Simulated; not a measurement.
**Notes on NaAgC$_{2}$N$_{2}$**

```
Na C Ag N
1.0
     0.00000    3.74979    0.00000
     3.32124   -1.87489    0.00000
     0.62714    0.00000  -17.52081
Na C Ag N
2 4 2 4
Direct
  0.96110 0.00000 0.25000
  0.03890 0.00000 0.75000
  0.80080 0.38620 0.89110
  0.41460 0.61380 0.60890
  0.19920 0.61380 0.10890
  0.58540 0.38620 0.39110
  0.50000 0.50000 0.50000
  0.00000 0.50000 0.00000
  0.69300 0.32160 0.82820
  0.37140 0.67840 0.67180
  0.30700 0.67840 0.17180
  0.62860 0.32160 0.32820
```

Level: r2SCAN, no spin polarisation; 500 eV; 8×8×2 Γ-centred mesh; fermi-dirac occupations (width 0.1 eV); the program, fixed geometry.

**Stress.** The pressure is -1.3 GPa (compression positive), so with the atoms held at these fractions the cell would first shrink.
**Electronic structure.** The gap is 3.12 eV, indirect (the least direct gap found is 3.23 eV). A semilocal functional usually gives too small a gap.
**Forces.** The largest is on C3 (and as large on other atoms): 0.49 eV/Å, components (-0.13, -0.12, 0.46). It makes 3° with the line to a nearest neighbour, N9 at 1.17 Å, pointing towards it.
**Formation energy.** -0.01 eV an atom against the elements' usual phases (free molecules for gases, crystals otherwise, with no correction for O₂ or N₂), too near zero to call. Relaxing would lower it.

Origin: a database entry at a rescaled volume.

Time and hardware: the run behind this (12 atoms in its input) took 4.1 min on one thread (processor not recorded). The program was a development build.
